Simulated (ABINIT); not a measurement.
An input for ABINIT 10.8.3 (patched build) (RbCl):

The input run.abi:

```
# Pseudopotentials
pp_dirpath "./"
pseudos "37_Rb_9_2.8_3.3_pbe_n_v1.0.psp8, 17_Cl_7_1.9_1.9_pbe_n_v1.0.psp8"

# Structure
acell 3*1.0 Angstrom
rprim
     3.9359705100     0.0000000000     0.0000000000
     0.0000000000     3.9359705100     0.0000000000
     0.0000000000     0.0000000000     3.9359705100
ntypat 2
znucl 37 17
natom 2
typat 1 2
xred
     0.0000000000     0.0000000000     0.0000000000
     0.5000000000     0.5000000000     0.5000000000

# Plane-wave basis
ecut 13.0

# k points
kptopt 1
ngkpt 4 4 4
nshiftk 1
shiftk 0.5 0.5 0.5
chksymbreak 0

# Exchange and correlation
ixc 40
fockdownsampling 2 2 2

# Bands and occupations
nband 10
occopt 1

# SCF cycle
nstep 60
diemac 6.0
npulayit 4
toldfe 1.0e-8

# Output
iomode 3
prtwf 0
prtden 0
prteig 0
prtebands 0
enunit 2
```

Potentials or basis: SPMS NC PBE v1.0.

The run is started by

```sh
$ abinit run.abi > log 2>&1
```

**Question.** What does the program do with it?

**Answer.** The run stopped without a result. It printed:

run.abo:

```text
.Version 10.8.3 of ABINIT
 Symmetries : space group Pm -3 m (#221); Bravais cP (primitive cubic)
================================================================================
 Values of the parameters that define the memory need of the present run
     intxc =       0    ionmov =       0      iscf =       7    lmnmax =       6
     lnmax =       6     mgfft =      27  mpssoang =       3    mqgrid =    3001
     natom =       2  nloc_mem =       1    nspden =       1   nspinor =       1
    nsppol =       1      nsym =      48    n1xccc =    2501    ntypat =       2
    occopt =       1   xclevel =       0
       mpw =         943          nfft =       19683          nkpt =           4
[... 96 lines left out ...]
iteration_state: {dtset: 1, }
solver: {iscf: 7, nstep: 60, nline: 4, wfoptalg: 0, }
tolerances: {toldfe: 1.00E-08, }
...

     iter   Etot(hartree)      deltaE(h)  residm     vres2

--- !ERROR
message: |
    The Fock list of fockdownsampling 2 2 2 breaks a symmetry of the calculation:
    the energy would depend on the way in which the k-points are folded.
    Action: choose numbers, and a shift, that keep the symmetry, or nsym 1 with kptopt 3.
...
```

Time and hardware: the HF single point behind this (2 atoms in its input) lasted 0.51 s of wall time on one thread of Arm Neoverse V1. The host was shared with other jobs, which can slow a run.
